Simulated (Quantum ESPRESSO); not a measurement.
Crystal: PrAs.

```xyz
2
Lattice="3.9247 0.0000 0.0000 0.0000 3.9247 0.0000 0.0000 0.0000 3.2810" Properties=species:S:1:pos:R:3 pbc="T T T"
Pr    0.0000    0.0000    0.0000
As    1.9623    1.9623    1.6405
```

The cell comes from a database or a generator and needn't be the stable form of this composition.

- Program: Quantum ESPRESSO 7.5
- Task: single point
- Functional: PBE
- Potentials or basis: SSSP 1.3 efficiency PBE
- Cutoff: 748 eV
- Density cutoff: 5987 eV
- k mesh: 7 × 7 × 8
- Occupations: fermi-dirac, width 0.05 eV
- Spin: collinear spin, ferromagnetic start
- Starting moments: [2.0, 0.0] μB

On this cell: pressure -3.1 GPa; largest force under 0.003 eV/Å; net moment 2.41 μB per cell; site moments Pr +2.31; As -0.10 μB; band gap on the k mesh none (metal or under the smearing width).

The same run follows on a disturbed copy (atoms moved at random, drawn with an rms of 0.05 Å):

```
Pr As
1.0
     3.92470    0.00000    0.00000
     0.00000    3.92470    0.00000
     0.00000    0.00000    3.28098
Pr As
1 1
Direct
  0.99985 0.99583 0.00473
  0.50139 0.49630 0.50446
```

Problem. What does the disturbed cell give?

Solution. The energy (extrapolated to zero smearing) moves by -41.8 meV/atom; pressure -2.7 GPa; largest force 0.016 eV/Å; net moment 2.39 μB per cell; site moments Pr +2.30; As -0.09 μB; band gap on the k mesh none (metal or under the smearing width).

Forces on the atoms (eV/Å):
```
Pr   0.015  0.005 -0.001
As  -0.015 -0.005  0.001
```

Stress tensor (GPa, compression positive):
```
-4.42  0.25 -0.13
 0.25 -4.42 -0.13
-0.13 -0.13  0.67
```

The energy falls, though the first cell shows no forces: that form is unstable against this distortion, unless noise or another electronic state is at work.

Caveats: the magnetic or orbital state may not be the lowest; spin-orbit coupling is left out, which moves the levels of the heavy elements; without U or exact exchange the f levels are misplaced, which can close gaps and shift moments and volumes.

Timing: of two timed runs behind this (PBE single point; inputs of 2 atoms), the shorter took 3.7 min of wall time and the longer 17 min, on one thread of Arm Neoverse V1. Launch command of the longer: `OMP_NUM_THREADS=1 pw.x -in pw.in > pw.out`. The hosts were shared with other jobs.
